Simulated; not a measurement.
# Ge2TeSe: relaxation and set-up runs, part 2 of 3

Aim: relax Ge2TeSe, then run the references that a scan would need.

DFT PBE+D3(BJ), scalar-relativistic, plane waves, PAW. The steps go on from the part before.

## (3) Full relaxation

The input, input.yaml:

```yaml
crystal:
  lattice:
    - [2.0603580418, 1.1895482701, 6.7234393202]
    - [-2.0603580418, 1.1895482701, 6.7234393202]
    - [0.0, -2.3790965401, 6.7234393202]
  atoms:
    - { symbol: Ge, position: [0.754851, 0.754851, 0.754851] }
    - { symbol: Ge, position: [0.245149, 0.245149, 0.245149] }
    - { symbol: Te, position: [0.0, 0.0, 0.0] }
    - { symbol: Se, position: [0.5, 0.5, 0.5] }
basis:
  ecutwfc: 420
kpoints:
  mp_grid: { grid: [12, 12, 12] }
hamiltonian:
  xc: pbe
  dispersion: d3bj
scf:
  occupations: { method: gaussian, width: 0.01 }
output:
  forces: true
  stress: true
  eigenvalues: true
  write_density: true
  write_potential: true
  elf: true
  volumetric_format: npy
relax:
  adjacent_minimum: "off"
  f_tol: 0.005
  max_steps: 80
  cell: { stress_tol: 0.05 }
```

The run is started by

```console
> dft run input.yaml --threads 1 --pin off --max-ram 2048MiB --backend cpu --events-out ev --progress --plain --runs-dir out
```

The program printed:

```text
Warning: RAYON_NUM_THREADS=1 ignored (pool sized by the plan → 1); use --threads N
basis.fft_grid_basis auto: the FFT boxes are laid along the combinations [[1, -1, 0], [0, 1, 0], [0, -1, 1]] of the cell's own vectors, 4.121, 7.132 and 4.121 Å long. The dense box has 30×48×30 points. Along the cell's own vectors, as sized, it would have 48×48×48, 2.56 times as many. Of the 12 symmetry operations that the crystal satisfies within crystal.symmetry.tolerance (time reversal apart; of a slab, those that keep its plane) the dense box along the cell's own vectors carries 12, and the one as laid loses 8 of those. basis.fft_grid_basis: typed keeps the cell's own vectors: state it where this run's energies or levels are differenced outside the engine with another run's, or held beside a run that keeps those vectors. Those combinations have planes normal to reciprocal vector 3, as the cell's own vectors have. Each planar average written beside output.write_density, output.write_potential has a row for each plane of the box: 30. The volumetric files lie along those combinations, not along the cell's own vectors: a cube or XSF file states them, and fields.json those of NumPy files.
Engine: dft, aarch64-unknown-linux-gnu
Pseudopotentials: kind: paw
Pseudopotential: Ge, paw, valence charge 14, recommended cutoff 420 eV (normal), Ge.paw
Pseudopotential: Te, paw, valence charge 16, recommended cutoff 420 eV (normal), Te.paw
Pseudopotential: Se, paw, valence charge 16, recommended cutoff 420 eV (normal), Se.paw
Functional definition: PBE
  parameter kappa = 0.804
  parameter beta = 0.06672455060314922
  exchange = pbe_x(kappa = kappa, mu = beta*pi^2/3)
  correlation = pbe_c(beta = beta)
Crystal: 4 atoms, lattice volume = 98.871 Å³
Basis set: ecut = 420 eV, 1913 PW (Γ), FFT grids on a1−a2, a2, −a2+a3, exchange–correlation on 60×96×60 points (8 copies of the dense FFT grid, shifted against one another)
Bands: 36, of which v1, the nominal top of the filled ones, is band 30 counted from 1 (29 counted from 0)
Symmetry: 12 space group operations
Space group: R-3m (ITA 166), of the structure as read, at distance tolerance 4.6e-5 Å
k-points: 189 of 1728
Non-local potential: Ge, projectors of the file, l = 0: 2, l = 1: 2, l = 2: 3, l = 3: 1
Non-local potential: Te, projectors of the file, l = 0: 2, l = 1: 2, l = 2: 2, l = 3: 2
Non-local potential: Se, projectors of the file, l = 0: 2, l = 1: 2, l = 2: 3, l = 3: 1
PAW form: soft (Blöchl's): semilocal exchange-correlation on the pseudo side does not see the compensation charge
PAW one-centre angular grid: Ge, 590 points (default); XC on 64 Gauss nodes
PAW one-centre angular grid: Te, 590 points (default); XC on 64 Gauss nodes
PAW one-centre angular grid: Se, 590 points (default); XC on 64 Gauss nodes
Initial density: superposition of atomic densities (neutral atoms: chi_scale 0, normalization atom), corrected by the library's trained network
Initial wavefunctions: pseudopotential atomic-orbital guess
Functional: x = pbe(κ = 0.804, μ = 0.2195149727645171), c = pbe(β = 0.06672455060314922)
SCF iter   1: F=—  HF=-21040.994264 eV  |F-HF|=—  |Δ(HF+E_count)|=         —  Δρ=2.16e-3  dr2=1.07e-2  ethr=1.77e-3  ⟨swp⟩=7.2  Hψ=27639  notcnv=0
preconditioner: auto → Resta (q_TF=auto, 2.510 Å⁻¹)  ε∞=4.6  [insulator: Δε(μ)=0.278 eV  Ē_g=8.776 eV  σ=0.010 eV  W_gap=1.00  n_scr=28 (ndim 8)  ℏωp=16.7 eV  f_vac=0.007  D(μ)=0.00/eV (n_scr^D=0)  ε∞_Penn≈4.6]
SCF iter   2: F=—  HF=-21040.990943 eV  |F-HF|=—  |Δ(HF+E_count)|=   3.32e-3  Δρ=6.74e-4  dr2=4.90e-4  ethr=1.78e-5  ⟨swp⟩=2.9  Hψ=13929  notcnv=0  defer=269
SCF iter   3: F=—  HF=-21040.990973 eV  |F-HF|=—  |Δ(HF+E_count)|=   3.00e-5  Δρ=3.35e-4  dr2=1.04e-4  ethr=8.17e-7  ⟨swp⟩=2.0  Hψ=12223  notcnv=0  defer=269
SCF iter   4: F=—  HF=-21040.991014 eV  |F-HF|=—  |Δ(HF+E_count)|=   4.17e-5  Δρ=1.10e-4  dr2=6.52e-6  ethr=1.73e-7  ⟨swp⟩=2.0  Hψ=8171  notcnv=0  defer=269
SCF iter   5: F=—  HF=-21040.991004 eV  |F-HF|=—  |Δ(HF+E_count)|=   1.03e-5  Δρ=1.98e-5  dr2=2.56e-7  ethr=1.09e-8  ⟨swp⟩=2.0  Hψ=8404  notcnv=0  defer=269
SCF iter   6: F=-21040.991004 eV  HF=-21040.991004 eV  |F-HF|=1.72e-8  |Δ(HF+E_count)|=   2.59e-7  Δρ=6.46e-6  dr2=3.23e-8  ethr=1.67e-10  ⟨swp⟩=12.6  Hψ=49840  notcnv=0
WARN: dispersion: an atom stands within reach of a switch of its C6 between two reference coordination numbers of its element: through that C6 alone, e_disp changes by 0.025 eV or more while the distances to its neighbours run over a stretch of 0.05 Å that contains this geometry (sites counted from 0 in the run's list of atoms or, in a supercell that it derives, in that cell's: here a list of 4) — site 0 (Ge): coordination number 3.878 (about 3.46 to 4.29 with every neighbour 0.05 Å farther or nearer), switch near 3.408 between the references 3.897 (weight 0.98) and 2.919 (weight 0.02), e_disp changing by some 0.03 eV; site 1 (Ge): coordination number 3.878 (about 3.46 to 4.29 with every neighbour 0.05 Å farther or nearer), switch near 3.408 between the references 3.897 (weight 0.98) and 2.919 (weight 0.02), e_disp changing by some 0.03 eV; some 0.06 eV in sum. This is how the published method behaves, and the energy and the forces stay consistent. Where you compare this geometry's total energy with another's, compare their components.e_disp too, and, where the geometries are yours to choose, keep both on one side of the switch, which a site's coordination number tells: a relaxation that ends in reach of it can search the other side under relax.adjacent_minimum: search, except where no move that the cell, the constraints and the symmetry allow carries the atom there
SCF 1 converged in 6 iterations: F = -21040.991004 eV  dr2 = 3.23e-8
relax step   1: F+E_penalty+E_count = -21040.99100435 eV  Δ(F+E_penalty+E_count) = +0.000e0 eV  max|allowed force component| = 7.144e-2 eV/Å  Δτ_max = 0.0000 Å  P = -1.692 GPa  Ω = 98.871 Å³  (6 SCF iters, dr2 threshold 1.00e-7 eV, accepted)
Crystal: 4 atoms, lattice volume = 94.372 Å³
Basis set: ecut = 420 eV, 1853 PW (Γ), FFT grids on a1−a2, a2, −a2+a3, exchange–correlation on 60×96×60 points (8 copies of the dense FFT grid, shifted against one another)
Initial density: handed on by an earlier stage of this run
Initial wavefunctions: those handed on with the density
iter 1 solved again at ethr=2.87e-5 eV; its pass at ethr=3.10e-3 eV (dr2=1.72e-2 eV) is discarded
SCF iter   1: F=—  HF=-21041.016899 eV  |F-HF|=—  |Δ(HF+E_count)|=         —  Δρ=2.47e-3  dr2=1.72e-2  ethr=2.87e-5  ⟨swp⟩=2.1  Hψ=33489  notcnv=0
preconditioner: auto → Resta (q_TF=auto, 2.530 Å⁻¹)  ε∞=4.6  [insulator: Δε(μ)=0.148 eV  Ē_g=8.998 eV  σ=0.010 eV  W_gap=1.00  n_scr=28 (ndim 8)  ℏωp=17.1 eV  f_vac=0.002  D(μ)=0.00/eV (n_scr^D=0)  ε∞_Penn≈4.6]
SCF iter   2: F=—  HF=-21041.013309 eV  |F-HF|=—  |Δ(HF+E_count)|=   3.59e-3  Δρ=9.80e-4  dr2=1.83e-3  ethr=2.86e-5  ⟨swp⟩=2.4  Hψ=8901  notcnv=0
SCF iter   3: F=—  HF=-21041.012877 eV  |F-HF|=—  |Δ(HF+E_count)|=   4.33e-4  Δρ=4.65e-4  dr2=3.03e-4  ethr=3.05e-6  ⟨swp⟩=2.1  Hψ=13618  notcnv=0
SCF iter   4: F=—  HF=-21041.012857 eV  |F-HF|=—  |Δ(HF+E_count)|=   1.99e-5  Δρ=1.85e-4  dr2=4.52e-5  ethr=5.05e-7  ⟨swp⟩=3.0  Hψ=13279  notcnv=0
SCF iter   5: F=—  HF=-21041.012866 eV  |F-HF|=—  |Δ(HF+E_count)|=   9.46e-6  Δρ=4.97e-5  dr2=2.73e-6  ethr=7.53e-8  ⟨swp⟩=2.0  Hψ=10581  notcnv=0
SCF iter   6: F=—  HF=-21041.012868 eV  |F-HF|=—  |Δ(HF+E_count)|=   1.88e-6  Δρ=2.49e-5  dr2=4.18e-7  ethr=6.67e-10  ⟨swp⟩=10.7  Hψ=58789  notcnv=0
SCF iter   7: F=-21041.012868 eV  HF=-21041.012868 eV  |F-HF|=5.81e-8  |Δ(HF+E_count)|=   2.98e-7  Δρ=6.41e-6  dr2=3.23e-8  ethr=6.67e-10  ⟨swp⟩=9.7  Hψ=50610  notcnv=0
SCF 2 converged in 7 iterations: F = -21041.012868 eV  dr2 = 3.23e-8
  Residual-converged pass: ⟨swp⟩=1.0  Hψ=7560  notcnv=0  max |occ|·‖R‖ = 7.1e-9 eV (tolerance 1.0e-8 eV)  dr2=3.23e-8  dr2_onsite=1.48e-8  max |Δocc| = 3.6e-36
relax step   2: F+E_penalty+E_count = -21041.01286835 eV  Δ(F+E_penalty+E_count) = -2.186e-2 eV  max|allowed force component| = 5.356e-2 eV/Å  Δτ_max = 0.0194 Å  P = +0.475 GPa  Ω = 94.372 Å³  energy of the carried Pulay correction = +6.263e-4 eV  (7 SCF iters, dr2 threshold 4.00e-7 eV, accepted)
Crystal: 4 atoms, lattice volume = 95.278 Å³
iter 1 solved again at ethr=2.05e-6 eV; its pass at ethr=3.10e-3 eV (dr2=1.23e-3 eV) is discarded
SCF iter   1: F=—  HF=-21041.014429 eV  |F-HF|=—  |Δ(HF+E_count)|=         —  Δρ=6.24e-4  dr2=1.16e-3  ethr=2.05e-6  ⟨swp⟩=2.3  Hψ=33185  notcnv=0
preconditioner: auto → Resta (q_TF=auto, 2.526 Å⁻¹)  ε∞=4.6  [insulator: Δε(μ)=0.190 eV  Ē_g=8.964 eV  σ=0.010 eV  W_gap=1.00  n_scr=28 (ndim 8)  ℏωp=17.0 eV  f_vac=0.005  D(μ)=0.00/eV (n_scr^D=0)  ε∞_Penn≈4.6]
SCF iter   2: F=—  HF=-21041.014193 eV  |F-HF|=—  |Δ(HF+E_count)|=   2.36e-4  Δρ=2.66e-4  dr2=1.24e-4  ethr=1.94e-6  ⟨swp⟩=2.0  Hψ=8594  notcnv=0
SCF iter   3: F=—  HF=-21041.014165 eV  |F-HF|=—  |Δ(HF+E_count)|=   2.81e-5  Δρ=1.19e-4  dr2=1.88e-5  ethr=2.06e-7  ⟨swp⟩=2.0  Hψ=12281  notcnv=0
SCF iter   4: F=—  HF=-21041.014165 eV  |F-HF|=—  |Δ(HF+E_count)|=   3.96e-8  Δρ=4.29e-5  dr2=2.45e-6  ethr=3.13e-8  ⟨swp⟩=2.6  Hψ=10579  notcnv=0
SCF iter   5: F=-21041.014166 eV  HF=-21041.014166 eV  |F-HF|=7.92e-8  |Δ(HF+E_count)|=   6.19e-7  Δρ=1.27e-5  dr2=1.35e-7  ethr=6.67e-10  ⟨swp⟩=10.1  Hψ=59048  notcnv=0
SCF 3 converged in 5 iterations: F = -21041.014166 eV  dr2 = 1.35e-7
relax step   3: F+E_penalty+E_count = -21041.01416583 eV  Δ(F+E_penalty+E_count) = -1.297e-3 eV  max|allowed force component| = 2.574e-2 eV/Å  Δτ_max = 0.0105 Å  P = -0.063 GPa  Ω = 95.278 Å³  energy of the carried Pulay correction = +4.979e-4 eV  (5 SCF iters, dr2 threshold 4.00e-7 eV, accepted)
Crystal: 4 atoms, lattice volume = 95.224 Å³
iter 1 solved again at ethr=8.88e-8 eV; its pass at ethr=3.10e-3 eV (dr2=5.33e-5 eV) is discarded
SCF iter   1: F=—  HF=-21041.014276 eV  |F-HF|=—  |Δ(HF+E_count)|=         —  Δρ=1.54e-4  dr2=5.18e-5  ethr=8.88e-8  ⟨swp⟩=3.1  Hψ=32461  notcnv=0
preconditioner: auto → Resta (q_TF=auto, 2.526 Å⁻¹)  ε∞=4.6  [insulator: Δε(μ)=0.184 eV  Ē_g=8.964 eV  σ=0.010 eV  W_gap=1.00  n_scr=28 (ndim 8)  ℏωp=17.0 eV  f_vac=0.005  D(μ)=0.00/eV (n_scr^D=0)  ε∞_Penn≈4.6]
SCF iter   2: F=—  HF=-21041.014266 eV  |F-HF|=—  |Δ(HF+E_count)|=   9.96e-6  Δρ=7.88e-5  dr2=7.19e-6  ethr=8.63e-8  ⟨swp⟩=2.0  Hψ=7183  notcnv=0
SCF iter   3: F=—  HF=-21041.014263 eV  |F-HF|=—  |Δ(HF+E_count)|=   2.83e-6  Δρ=2.40e-5  dr2=7.75e-7  ethr=1.20e-8  ⟨swp⟩=2.6  Hψ=12559  notcnv=0
SCF iter   4: F=—  HF=-21041.014263 eV  |F-HF|=—  |Δ(HF+E_count)|=   4.61e-8  Δρ=8.87e-6  dr2=9.39e-8  ethr=1.29e-9  ⟨swp⟩=2.0  Hψ=12464  notcnv=0
SCF iter   5: F=-21041.014263 eV  HF=-21041.014263 eV  |F-HF|=2.65e-9  |Δ(HF+E_count)|=   1.63e-8  Δρ=2.87e-6  dr2=7.04e-9  ethr=6.90e-11  ⟨swp⟩=8.9  Hψ=40428  notcnv=0
SCF 4 converged in 5 iterations: F = -21041.014263 eV  dr2 = 7.04e-9
relax step   4: F+E_penalty+E_count = -21041.01426331 eV  Δ(F+E_penalty+E_count) = -9.748e-5 eV  max|allowed force component| = 9.576e-3 eV/Å  Δτ_max = 0.0045 Å  P = -0.037 GPa  Ω = 95.224 Å³  energy of the carried Pulay correction = +5.055e-4 eV  (5 SCF iters, dr2 threshold 4.14e-8 eV, accepted)
Crystal: 4 atoms, lattice volume = 95.164 Å³
iter 1 solved again at ethr=4.78e-9 eV; its pass at ethr=3.10e-3 eV (dr2=2.87e-6 eV) is discarded
SCF iter   1: F=—  HF=-21041.014293 eV  |F-HF|=—  |Δ(HF+E_count)|=         —  Δρ=4.87e-5  dr2=2.72e-6  ethr=4.78e-9  ⟨swp⟩=2.0  Hψ=31626  notcnv=0
preconditioner: auto → Resta (q_TF=auto, 2.526 Å⁻¹)  ε∞=4.6  [insulator: Δε(μ)=0.183 eV  Ē_g=8.967 eV  σ=0.010 eV  W_gap=1.00  n_scr=28 (ndim 8)  ℏωp=17.0 eV  f_vac=0.005  D(μ)=0.00/eV (n_scr^D=0)  ε∞_Penn≈4.6]
SCF iter   2: F=—  HF=-21041.014290 eV  |F-HF|=—  |Δ(HF+E_count)|=   2.48e-6  Δρ=2.38e-5  dr2=6.12e-7  ethr=4.54e-9  ⟨swp⟩=2.0  Hψ=7724  notcnv=0
SCF iter   3: F=—  HF=-21041.014290 eV  |F-HF|=—  |Δ(HF+E_count)|=   1.06e-7  Δρ=6.32e-6  dr2=4.67e-8  ethr=1.02e-9  ⟨swp⟩=2.0  Hψ=10579  notcnv=0
SCF iter   4: F=—  HF=-21041.014290 eV  |F-HF|=—  |Δ(HF+E_count)|=   1.86e-9  Δρ=2.84e-6  dr2=1.13e-8  ethr=7.78e-11  ⟨swp⟩=2.0  Hψ=12474  notcnv=0
SCF iter   5: F=-21041.014290 eV  HF=-21041.014290 eV  |F-HF|=2.26e-10  |Δ(HF+E_count)|=   2.72e-9  Δρ=7.44e-7  dr2=7.82e-10  ethr=9.55e-12  ⟨swp⟩=7.0  Hψ=35481  notcnv=0
SCF 5 converged in 5 iterations: F = -21041.014290 eV  dr2 = 7.82e-10
relax step   5: F+E_penalty+E_count = -21041.01429020 eV  Δ(F+E_penalty+E_count) = -2.690e-5 eV  max|allowed force component| = 4.186e-5 eV/Å  Δτ_max = 0.0012 Å  P = -0.000 GPa  Ω = 95.164 Å³  energy of the carried Pulay correction = +5.140e-4 eV  (5 SCF iters, dr2 threshold 5.73e-9 eV, accepted)
Initial wavefunctions: pseudopotential atomic-orbital guess (no wavefunctions were taken with the density)
iter 1 solved again at ethr=1.53e-7 eV; its pass at ethr=3.10e-3 eV (dr2=9.19e-5 eV) is discarded
SCF iter   1: F=—  HF=-21041.013766 eV  |F-HF|=—  |Δ(HF+E_count)|=         —  Δρ=2.45e-5  dr2=1.01e-7  ethr=1.53e-7  ⟨swp⟩=3.3  Hψ=45698  notcnv=0
preconditioner: auto → Resta (q_TF=auto, 2.526 Å⁻¹)  ε∞=4.6  [insulator: Δε(μ)=0.183 eV  Ē_g=8.967 eV  σ=0.010 eV  W_gap=1.00  n_scr=28 (ndim 8)  ℏωp=17.0 eV  f_vac=0.004  D(μ)=0.00/eV (n_scr^D=0)  ε∞_Penn≈4.6]
SCF iter   2: F=—  HF=-21041.013764 eV  |F-HF|=—  |Δ(HF+E_count)|=   1.77e-6  Δρ=1.75e-5  dr2=1.03e-7  ethr=1.69e-10  ⟨swp⟩=2.5  Hψ=12910  notcnv=0
SCF iter   3: F=—  HF=-21041.013764 eV  |F-HF|=—  |Δ(HF+E_count)|=   7.48e-8  Δρ=5.87e-6  dr2=1.28e-8  ethr=1.69e-10  ⟨swp⟩=3.0  Hψ=11784  notcnv=0
SCF iter   4: F=—  HF=-21041.013764 eV  |F-HF|=—  |Δ(HF+E_count)|=   1.75e-9  Δρ=1.08e-6  dr2=7.20e-10  ethr=2.13e-11  ⟨swp⟩=2.0  Hψ=10584  notcnv=0
SCF iter   5: F=—  HF=-21041.013764 eV  |F-HF|=—  |Δ(HF+E_count)|=  2.44e-10  Δρ=2.21e-7  dr2=3.05e-11  ethr=1.00e-12  ⟨swp⟩=5.0  Hψ=35747  notcnv=0
SCF iter   6: F=-21041.013764 eV  HF=-21041.013764 eV  |F-HF|=3.64e-12  |Δ(HF+E_count)|=  6.18e-11  Δρ=6.22e-8  dr2=6.29e-12  ethr=1.00e-12  ⟨swp⟩=6.0  Hψ=30817  notcnv=0
SCF 6 converged in 6 iterations: F = -21041.013764 eV  dr2 = 6.29e-12
relax step   6: F+E_penalty+E_count = -21041.01376402 eV  Δ(F+E_penalty+E_count) = +5.262e-4 eV  max|allowed force component| = 1.374e-5 eV/Å  Δτ_max = 0.0000 Å  P = +0.001 GPa  Ω = 95.164 Å³  stress off target by 2.40e-3 GPa  SCF on the basis re-selected at this cell (its energy is not comparable with the rows above)  (6 SCF iters)
basis re-selected at this cell: Δ(F+E_penalty+E_count) = +5.262e-4 eV, ΔP = +0.001 GPa vs the last step (what re-selecting the basis moved, of the pressure what is left beyond the Pulay correction that the steps carried, after the strain that the cell walked since its last selection, with what the two solves' SCF thresholds leave and, on support functions, any second-order correction that the steps lacked; it is no measure of the basis error at this ecutwfc). This SCF's stress stands 2.40e-3 GPa from its target on what of the cell is left free (relax.cell.stress_tol is 5.00e-2 GPa) and its largest allowed force component is 1.37e-5 eV/Å (relax.f_tol is 5.00e-3 eV/Å): within both
SCF converged after 6 iterations
Free energy (F): -21041.013764 eV
Harris-Foulkes:  -21041.013764 eV  (|F-HF|=3.64e-12)
Internal energy: -21041.013764 eV  (E = F + TS)
E sigma→0 (E₀):  -21041.013764 eV
Fermi energy:    10.165468 eV
--- Per-component energies (eV) ---
  E_band       = -871.524534
  E_kinetic    = 518.274465
  E_local      = -7983.547742  (includes V_loc(G=0)·N_el)
  E_nonlocal   = -78.282872
  E_hartree    = 3885.330299
  E_xc         = -379.789512
  E_vxc        = -331.322004  (∫ρ·V_xc dr)
  E_paw        = -10602.797283  (= ΣΔE_a)
  E_vpaw       = -767.306840  (= ΣTr[D̂ρ^β])
  E_aug_tail   = -0.000157  (compensation charges beyond the density's cutoff)
  E_ewald      = -6398.694407
  E_disp       = -1.506555  (pairwise vdW)
  E_smearing   = -0.000000  (= −TS)
  E_closure    = 0.000000  (closes the sum)
  Σ components = -21041.013764   (vs F -21041.013764, Δ=0.00e0)
--- Forces (eV/Å), atoms counted from 1 ---
  atom   1  Ge    -0.00000000     0.00000000     0.00001374
  atom   2  Ge     0.00000000    -0.00000000    -0.00001374
  atom   3  Te    -0.00000000     0.00000000    -0.00000000
  atom   4  Se     0.00000000     0.00000000    -0.00000000
  max |Σ_I F_I| component: 3.39e-21 eV/Å
--- Stress (GPa, compression-positive) ---
        0.002395       0.000000       0.000000
        0.000000       0.002395      -0.000000
        0.000000      -0.000000      -0.000968
  P = ⅓ Tr σ = 0.0013 GPa (0.013 kbar)
--- Band table (eV; the first three rows and the last of 189) ---
  k-point 0: bands = ["-38.0808", "-38.0808", "-38.0672", "-38.0672", "-38.0616", "-27.0444", "-27.0427", "-27.0427", "-27.0317", "-27.0317", "-15.0738", "-15.0738", "-15.0706", "-15.0706", "-15.0677", "-15.0677", "-15.0670", "-15.0666", "-15.0636", "-15.0636", "-4.4763", "-2.3212", "0.5637", "4.8660", "7.5359", "7.5359", "7.9319", "8.6299", "8.6299", "10.0601", "10.3350", "10.3613", "10.3613", "13.8499", "13.8573", "13.8573"]
  k-point 1: bands = ["-38.0808", "-38.0808", "-38.0672", "-38.0672", "-38.0616", "-27.0443", "-27.0428", "-27.0428", "-27.0317", "-27.0315", "-15.0740", "-15.0735", "-15.0709", "-15.0706", "-15.0677", "-15.0674", "-15.0669", "-15.0664", "-15.0637", "-15.0635", "-4.4180", "-2.2819", "0.6379", "4.5184", "7.3543", "7.4265", "7.8775", "8.3537", "8.4300", "9.1994", "10.6567", "10.8494", "11.7737", "13.0632", "13.7777", "13.7849"]
  k-point 2: bands = ["-38.0808", "-38.0807", "-38.0672", "-38.0672", "-38.0616", "-27.0440", "-27.0431", "-27.0428", "-27.0316", "-27.0309", "-15.0746", "-15.0729", "-15.0718", "-15.0706", "-15.0678", "-15.0668", "-15.0664", "-15.0659", "-15.0640", "-15.0634", "-4.2490", "-2.1675", "0.8407", "3.8015", "6.2048", "7.1600", "7.6716", "8.0449", "8.4979", "9.0508", "11.2851", "11.4628", "11.8667", "13.5221", "13.6063", "13.6754"]
  k-point 188: bands = ["-38.0808", "-38.0808", "-38.0672", "-38.0672", "-38.0616", "-27.0444", "-27.0427", "-27.0427", "-27.0317", "-27.0317", "-15.0723", "-15.0723", "-15.0719", "-15.0719", "-15.0670", "-15.0669", "-15.0669", "-15.0666", "-15.0645", "-15.0645", "-4.2486", "-2.9756", "2.2995", "2.9929", "7.5112", "7.5112", "8.4628", "8.4628", "8.8019", "9.2204", "11.7394", "11.7394", "11.8579", "11.8579", "12.0189", "12.1694"]
--- Relaxed structure (5 steps of the walk, 5 accepted, 1 SCFs on fresh bases) ---
  F+E_penalty+E_count = -21041.01376402 eV   max|allowed force component| = 1.374e-5 eV/Å   (the final SCF, on the basis selected at the relaxed cell)
  cell:  # Å, volume = 95.1637 Å³
    - [2.036193017715711, 1.175596586916627, 6.625864984143864]
    - [-2.036193017715711, 1.175596586916627, 6.625864984143864]
    - [1.4414325682753551e-34, -2.35119317378398, 6.6258649841526065]
  atoms:
    - { symbol: Ge, position: [0.7554541118275051, 0.7554541118275051, 0.755454111827505] }
    - { symbol: Ge, position: [0.24454588817249504, 0.24454588817249504, 0.24454588817249504] }
    - { symbol: Te, position: [-6.450283081833344e-20, -6.450283081833344e-20, -6.450283082101533e-20] }
    - { symbol: Se, position: [0.5, 0.5, 0.49999999999999994] }
```

It took 4.2 min on 1 thread of Arm Neoverse V1, shared host; peak memory 0.76 GiB.

Step by step:

| step | E - E(step 1) (eV/cell) | largest force component (eV/Å) | pressure (GPa) | volume (Å³) |
| --- | --- | --- | --- | --- |
| 1 | 0.0000 | 0.0714 | -1.69 | 98.87 |
| 2 | -0.0219 | 0.0536 | 0.47 | 94.37 |
| 3 | -0.0232 | 0.0257 | -0.06 | 95.28 |
| 4 | -0.0233 | 0.0096 | -0.04 | 95.22 |
| 5 | -0.0233 | 0.0000 | 0.00 | 95.16 |
| 6 | -0.0228 | 0.0000 | 0.00 | 95.16 |

Step 1 is the start. Step 6 repeats the geometry before it on a plane-wave basis chosen anew for that cell, so its energy need not be comparable with the rows above.

Lengths and angles in the start's conventional setting:

|  | before | after | change |
| --- | --- | --- | --- |
| a (Å) | 4.121 | 4.072 | -1.2 % |
| b (Å) | 4.121 | 4.072 | -1.2 % |
| c (Å) | 20.170 | 19.878 | -1.5 % |
| volume (Å³/atom) | 24.72 | 23.79 | -3.7 % |
| shortest distance (Å) | 2.858 | 2.815 | -1.5 % |
| space group (0.01 Å) | R-3m | R-3m | same |

The run keeps the 12 symmetry operations of the start, so it could not have lowered the symmetry.

The maps below are laid out on this run's own conventional cell (a, b, c = 4.072, 4.072, 19.878 Å).

Density in a lattice plane of the grid's cell (edges 4.07 and 19.88 Å, at 0.000 of the third edge), which holds Ge and Te and Se.

Ten even steps from '0' (0.04 e/Å³) to '9' (44.53 e/Å³):
```
000000
000000
000000
000000
900000
000000
000000
000000
000000
900000
000000
000000
000000
000000
900000
000000
000000
000000
000000
300000
```
Columns run along the first of these edges and rows up along the second, over one cell in 6 and 20 even steps from the bottom left corner. Atoms in the plane (fractional): Ge at (1.00, 0.76), Ge at (0.00, 0.24), Te at (0.00, 0.00), Se at (1.00, 0.50).

ELF in the same plane.

Ten even steps from ' ' (0.04) to '@' (0.77):
```
**##==::==##
    --==--  
    ++%%++  
++====**====
  ==--  --==
====++##++==
  ..######..
    --++--  
@@%%------%%
  @@**  **@@
@@%%------%%
    --++--  
  ..######..
====++##++==
  ==--  --==
++====**====
    ++%%++  
    --==--  
**##==::==##
==--##  ##--
```
Columns run along the first of these edges and rows up along the second, over one cell in 6 and 20 even steps from the bottom left corner. Atoms in the plane (fractional): Ge at (1.00, 0.76), Ge at (0.00, 0.24), Te at (0.00, 0.00), Se at (1.00, 0.50).

Both are smooth fields of the valence electrons: close to the nuclei they are not physical.

Maxima of ELF outside the ion cores: 0.79 in the shell around Se, 0.8 Å from Se; 0.63 on the Te–Ge line, 1.3 Å from Te; 0.61 beside Te, off the lines to its neighbours, 1.3 Å from Te.

(Continued in part 3 of 3.)
